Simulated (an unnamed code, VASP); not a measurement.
One calculation of Fe3Ge, two programs

```
Ge Fe
1.0
     3.70867    0.00000    0.00000
     0.00000    3.70867    0.00000
     0.00000    0.00000    3.70867
Ge Fe
1 3
Direct
  0.00000 0.00000 0.00000
  0.50000 0.00000 0.50000
  0.50000 0.50000 0.00000
  0.00000 0.50000 0.50000
```

Change from the starting cell: volume scaled by 1.04.

Alike in both runs: task single point; functional PBEsol; k mesh 7 × 7 × 7; occupations fermi-dirac, width 0.05 eV; collinear spin.

|  | VASP | unnamed code |
| --- | --- | --- |
| version | VASP 6.6.1 | unnamed code |
| potentials or method | VASP PAW PBE potentials, release 64 (Ge_d, Fe), cutoff 520 eV | all-electron LAPW, scalar-relativistic |

```csv
,VASP,unnamed code,unnamed code less VASP
gap on the k mesh at the Fermi level (eV),none,none,-
pressure (GPa),-15.8,-16.0,-0.17
net moment per atom (μB),1.68,1.68,0.000
size of the moment on the site where the two differ most (μB),2.29,2.32,+0.035
```

Site moments also hang on the region over which each program counts them. A gap of «none» marks a metal or a gap that the smearing closes. The unnamed code ran all-electron here, so the differences hold the error of VASP's frozen core and of both bases.

Caveats: so large a pressure means that the cell lies far from this level's equilibrium, or that cutoff or potentials fall short (VASP); the potentials were made for another functional, which shifts forces and pressure (VASP).

How long it took:

|  | VASP | unnamed code |
| --- | --- | --- |
| wall time | not given | 12 s |
| run on | 1 core | 4 threads |
| processor | Intel Xeon Platinum 8488C (Sapphire Rapids) | Arm Neoverse V2 |
| launch command | `mpirun -np 1 vasp_std > vasp.out` | `dft run input.yaml --threads 4 --pin off --max-ram 12288MiB --backend cpu --events-out ev --progress --plain --runs-dir out` |

Each time is that of a single run on a host shared with other jobs, which can slow it. A run may also have computed things that aren't shown. The unnamed code was a development build. These times show the scale of the cost.
